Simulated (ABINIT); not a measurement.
# RuW in ABINIT: the effect of target pressure

RuW:

```xyz
2
Lattice="2.7668 0.0000 0.0000 -1.3834 2.3961 0.0000 0.0000 0.0000 4.4622" Properties=species:S:1:pos:R:3 pbc="T T T"
W     1.3834    0.7987    0.0000
Ru    0.0000    0.0000    2.2311
```

The cell comes from a database or a generator and needn't be the stable form of this composition.

Alike in all runs:

* Program: ABINIT 10.8.3 (patched build)
* Task: relaxation of cell and atoms
* Functional: PBE
* Potentials or basis: JTH PAW PBE v2.0
* Cutoff: 435 eV
* k mesh: 11 × 11 × 6
* Occupations: fermi-dirac, width 0.05 eV
* Spin: no spin polarisation

Each run relaxes the cell or the atoms first.

```tsv
target pressure	relaxed volume (Å³/atom)
0 GPa	?
5 GPa	14.77
10 GPa	14.54
20 GPa	14.15
30 GPa	13.81
```

Q: What does the run with target pressure 0 GPa give?

A: Relaxed volume 15.00 Å³/atom.

Worked out: In Murnaghan's law V^(-B') rises as a straight line in P. The other rows fit best with B' = 5.3, V0 = 15.02 Å³/atom and B0 = 284 GPa, which gives 15.02 Å³/atom at 0 GPa, against the run's 15.00.

Timing: 5 timed runs behind this (PBE cell relaxation; inputs of 2 atoms) took 2.3 to 3 min of wall time each (median 2.8 min), on one thread of Arm Neoverse V1. Launch command: `abinit run.abi > log 2>&1`. The hosts were shared with other jobs, which can slow a run.
